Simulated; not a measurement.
**K₂MgH₄: reading a single point**

```
Mg K H
1.0
     0.00000    4.10125    0.00000
     4.10125    0.00000    0.00000
     2.05063    2.05063   -6.90575
Mg K H
1 2 4
Direct
  0.00000 0.00000 0.00000
  0.35130 0.35130 0.29740
  0.64870 0.64870 0.70260
  0.14720 0.14720 0.70560
  0.85280 0.85280 0.29440
  0.50000 0.00000 0.00000
  0.00000 0.50000 0.00000
```

Single point with PBE, no spin polarisation. Cutoff 420 eV, PAW datasets, 7×7×7 Γ-centred k mesh, fermi-dirac filling (width 0.1 eV).

Q: Is the cell too large or too small?

A: The pressure is -1.1 GPa (compression positive), so with the atoms held at these fractions the cell would first shrink.

Q: What do density and ELF say about some of the short contacts?

A: Mg–H at 2.03 Å: least valence density 0.18 e/Å³ and ELF 0.07 there, a closed-shell (ionic or weak) contact. K–H at 2.82 Å: least valence density 0.07 e/Å³ and ELF 0.06 there, a closed-shell (ionic or weak) contact. Both are smooth PAW fields, read partly inside the augmentation spheres.

Q: Which element gives electrons and which takes them?

A: Bader charges in e: K +0.77, Mg +1.60, H -0.79. In the mean Mg gives up most and H takes most.

Q: Which atom feels the largest force, and which way?

A: The largest is on K2 (and as large on other atoms): 0.25 eV/Å, components (0.00, 0.00, 0.25). It makes 180° with the line to a nearest neighbour, H4 at 2.82 Å, pointing away from it.

Q: What is the band gap?

A: The gap is 3.26 eV, indirect (the least direct gap found is 3.74 eV).

Origin: a database entry at a rescaled volume.

Cost: 52 s on 1 thread of Intel(R) Xeon(R) Platinum 8375C CPU @ 2.90GHz (Ice Lake), with other jobs on the host, peak memory 0.47 GiB (start from a saved density). The time holds forces, stress, Bader, DOS, bands, ELF.
